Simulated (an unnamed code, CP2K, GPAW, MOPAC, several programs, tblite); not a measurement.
**What each method gives for BiPbO2Cl (Cmcm)**

A 10-atom cell of BiPbO2Cl started from a crystallographic database, relaxed with r2SCAN+rVV10 in the unnamed code, was computed with several methods. The symmetry is Cmcm (No. 63, orthorhombic); a = 5.619 Å, b = 12.311 Å, c = 5.569 Å in the conventional setting, 19.26 Å³ an atom. Bi has 4 O at 2.22 Å and 4 Cl at 3.40–3.44 Å; Pb has 4 O at 2.42 Å and 4 Cl at 3.26–3.34 Å; Cl has 4 Pb at 3.26–3.34 Å and 4 Bi at 3.40–3.44 Å; O has 2 Bi at 2.22 Å and 2 Pb at 2.42 Å. (Simulation; spin polarisation is off.)

```cif
data_structure
_symmetry_space_group_name_H-M 'Cmcm'
_symmetry_Int_Tables_number 63
_cell_length_a 5.6194
_cell_length_b 12.3107
_cell_length_c 5.5689
_cell_angle_alpha 90.000
_cell_angle_beta 90.000
_cell_angle_gamma 90.000
_cell_volume 385.25
loop_
_atom_site_label
_atom_site_type_symbol
_atom_site_symmetry_multiplicity
_atom_site_Wyckoff_symbol
_atom_site_fract_x
_atom_site_fract_y
_atom_site_fract_z
_atom_site_occupancy
Bi1 Bi 4 c 0.50000 0.41008 0.25000 1
Pb1 Pb 4 c 0.50000 0.10764 0.25000 1
Cl1 Cl 4 c 0.00000 0.25446 0.25000 1
O1 O 8 e 0.76275 0.00000 0.50000 1
```

Gaps and times are for a single point on this cell; volume and bulk modulus come from each method's own relaxation or energy curve at fixed shape, which is too stiff where a cell has free coordinates or axes. Times are rough, from shared hosts (Arm Neoverse V1), and each method has its own mesh and cell size. A double dagger marks a value from a curve with shape and coordinates held. A star marks a curve whose lowest point is an end point. PM6 (MOPAC), PM7 (MOPAC), GFN1-xTB (tblite), GFN2-xTB (tblite) treat a cluster of cells at its zone centre, which samples few k points: where these miss a band edge, the gap comes out too large for that reason alone. Gaps from k meshes are read at a limited set of points (mesh, symmetry points, PBE's band edges), so each method's own least gap may be somewhat smaller. xTB and the PM methods were fitted mostly to molecules, and can miss a solid's gap by electronvolts. Minimal bases can be far off for gaps. Curves at held shape can't give the bulk modulus of a layered or molecular crystal, so none is listed. GLLB-SC's gap includes the derivative discontinuity. d marks a direct gap, i an indirect one (no mark: not told apart), a dash a value that wasn't computed or didn't pass its checks.

```
                          method              kind  gap (eV)  own volume (Å³/atom)  bulk modulus (GPa)  atoms computed  processor time
               GFN1-xTB (tblite)     tight binding      3.35                17.98‡                   –              80               –
light PBE (260 eV, its own mesh)  light plane-wave    2.04 i                     –                   –              10           4.3 s
               GFN2-xTB (tblite)     tight binding      2.57                18.76‡                   –              80               –
                     PM7 (MOPAC)    semi-empirical      5.46                     –                   –              80               –
                     PM6 (MOPAC)    semi-empirical      4.36                     –                   –              80               –
                  PBE/SZV (CP2K)       small basis    1.53 i               21.48*‡                   –              10               –
                             PBE         semilocal    2.08 i                     –                   –              10            48 s
                 PBE/DZVP (CP2K)       small basis    1.99 i                20.62‡                   –              10               –
                          r2SCAN         semilocal    2.50 i                     –                   –              10            88 s
                  GLLB-SC (GPAW)   model potential      3.63                     –                   –              10               –
```

Against r2SCAN (2.50 eV) the nearest gap at the points sampled is that of GFN2-xTB (tblite) (+0.06 eV) and the farthest that of PM7 (MOPAC) (+2.95 eV). r2SCAN is only a yardstick of convenience: semilocal gaps usually lie below measured ones, which GLLB-SC and hybrids aim to mend.

Spin-orbit coupling is left out; in compounds of Pb, Bi, Tl or Hg it can lower a gap by up to about 1 eV, split its edges or invert the bands.
